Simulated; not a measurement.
**Relaxation of Al₁₅SiP₁₆**

The calculation used DFT PBE, scalar-relativistic, plane waves, PAW. Run with 420 eV cutoff, 2×2×2 k-mesh, shifted by half a step, Gaussian smearing of 0.01 eV, no spin polarisation.

What was changed: Si on a Al site (Wyckoff letter a), charge +1, atoms relaxed at the host's cell.

In a supercell of 32 atoms the defect feels its periodic images.

Spin polarisation was left out.

Command:

```bash
dft run input.yaml --threads 4 --pin off --max-ram 10240MiB --backend cpu --events-out ev --progress --plain --runs-dir out
```

Input:

```yaml
crystal:
  lattice:
    - [5.5073398859, 5.5073398859, -5.5073398859]
    - [-5.5073398859, -5.5073398859, -5.5073398859]
    - [-5.5073398859, 5.5073398859, 5.5073398859]
  atoms:
    - { symbol: Si, position: [0.2543174426, 0.0024489413, 0.750790772] }
    - { symbol: Al, position: [0.4971723345, 0.7476930305, 0.7493663517] }
    - { symbol: Al, position: [0.7501986144, 0.4996752242, 0.7494310493] }
    - { symbol: Al, position: [0.7501876036, -0.0003247366, 0.2494398166] }
    - { symbol: Al, position: [-0.0018465155, 0.9996918905, -0.003551831] }
    - { symbol: Al, position: [0.2503242539, 0.7478993889, -0.0034478025] }
    - { symbol: Al, position: [0.5022191642, 0.4987699453, 0.0014574305] }
    - { symbol: Al, position: [0.7492272799, 0.2517057275, 0.0013520649] }
    - { symbol: Al, position: [-0.001737131, 0.2466914566, 0.7494365787] }
    - { symbol: Al, position: [0.4972644885, -0.0003504298, 0.497430044] }
    - { symbol: Al, position: [0.7513687378, 0.7528544846, 0.502547942] }
    - { symbol: Al, position: [0.0032775715, 0.7526929172, 0.2504917169] }
    - { symbol: Al, position: [0.250209099, 0.4997118172, 0.2494525776] }
    - { symbol: Al, position: [0.5022562886, 0.2517010721, 0.2486143047] }
    - { symbol: Al, position: [0.0032818907, 0.5006192936, 0.5025253968] }
    - { symbol: Al, position: [0.2503442086, 0.2469204116, 0.4976266411] }
    - { symbol: P, position: [0.2524419161, 0.9977175896, -0.0074979911] }
    - { symbol: P, position: [0.5000002356, 0.7476331747, -0.0007662695] }
    - { symbol: P, position: [0.7521378693, 0.5016874395, 0.0015965073] }
    - { symbol: P, position: [0.7483796734, -0.0002586839, 0.4996352748] }
    - { symbol: P, position: [0.0005166829, 0.9997867455, 0.2476578783] }
    - { symbol: P, position: [0.2502521398, 0.7499010833, 0.2475302177] }
    - { symbol: P, position: [0.5024417701, 0.5016439506, 0.2514664603] }
    - { symbol: P, position: [0.7520983412, 0.2518370255, 0.2513550774] }
    - { symbol: P, position: [-0.0018360216, 0.2495008788, -0.0007496175] }
    - { symbol: P, position: [0.4911708829, 0.998086329, 0.7470058762] }
    - { symbol: P, position: [0.7483057188, 0.7498684918, 0.7494350269] }
    - { symbol: P, position: [0.006436536, 0.7573850498, 0.5051534007] }
    - { symbol: P, position: [0.2502095769, 0.4978504242, 0.4995972446] }
    - { symbol: P, position: [0.4999949558, 0.2494405984, 0.4973529857] }
    - { symbol: P, position: [0.0004954343, 0.4978676466, 0.7495862705] }
    - { symbol: P, position: [0.2491376432, 0.2400068871, 0.7464212369] }
  host:
    lattice:
      - [0.0, 2.7536699429, 2.7536699429]
      - [2.7536699429, 0.0, 2.7536699429]
      - [2.7536699429, 2.7536699429, 0.0]
    atoms:
      - { symbol: Al, position: [0.0, 0.0, 0.0] }
      - { symbol: P, position: [0.75, 0.75, 0.75] }
total_charge: 1
basis:
  ecutwfc: 420
  xc_grid: 2
kpoints:
  mp_grid: { grid: [2, 2, 2], shift: [0.5, 0.5, 0.5] }
hamiltonian:
  xc: pbe
scf:
  occupations: { method: gaussian, width: 0.01 }
output:
  forces: true
  stress: false
  eigenvalues: true
  charged_corrections:
    defect_position: [0.25, 0.0, 0.75]
    epsilon: [[10.3826, 0.0, 0.0], [0.0, 10.3826, 0.0], [0.0, 0.0, 10.3826]]
  write_density: true
  write_potential: true
  elf: true
  volumetric_format: npy
relax:
  adjacent_minimum: "off"
  f_tol: 0.025
  max_steps: 45
```

F is the free energy.

Steps:

```json
{"step": "1", "F − F(1) (eV)": "0.0000", "largest force component (eV/Å)": "0.451"}
{"step": "2", "F − F(1) (eV)": "-0.0253", "largest force component (eV/Å)": "0.162"}
{"step": "3", "F − F(1) (eV)": "-0.0287", "largest force component (eV/Å)": "0.002"}
{"step": "4", "F − F(1) (eV)": "-0.0287", "largest force component (eV/Å)": "0.002"}
```

Relaxed structure:

```
CELL_PARAMETERS angstrom
5.50734 5.50734 -5.50734
-5.50734 -5.50734 -5.50734
-5.50734 5.50734 5.50734
ATOMIC_POSITIONS crystal
Si 0.25034 0.99965 0.74931
Al 0.49709 0.74721 0.74929
Al 0.75034 0.49965 0.74930
Al 0.75034 0.99964 0.24931
Al 0.99787 0.99963 0.99610
Al 0.25033 0.74726 0.99609
Al 0.50273 0.49886 0.00173
Al 0.74954 0.25206 0.00171
Al 0.99790 0.24641 0.74931
Al 0.49710 0.99962 0.49688
Al 0.75113 0.75285 0.50251
Al 0.00351 0.75281 0.25010
Al 0.25035 0.49967 0.24932
Al 0.50271 0.25203 0.24851
Al 0.00350 0.50039 0.50249
Al 0.25033 0.24643 0.49692
P 0.25030 0.99965 0.99077
P 0.50009 0.74754 0.99907
P 0.75218 0.50150 0.00140
P 0.74843 0.99963 0.49954
P 0.00058 0.99963 0.24745
P 0.25030 0.74988 0.24741
P 0.50245 0.50151 0.25119
P 0.75217 0.25173 0.25115
P 0.99823 0.24942 0.99909
P 0.49181 0.99963 0.74930
P 0.74843 0.74987 0.74929
P 0.00886 0.75815 0.50784
P 0.25031 0.49774 0.49953
P 0.50009 0.24940 0.49721
P 0.00058 0.49776 0.74930
P 0.25033 0.24112 0.74933
```

The run converged. Time: 15 s on 4 threads of AMD EPYC 9R45 96-Core Processor (Zen 5) (shared host), peak memory 1.5 GiB.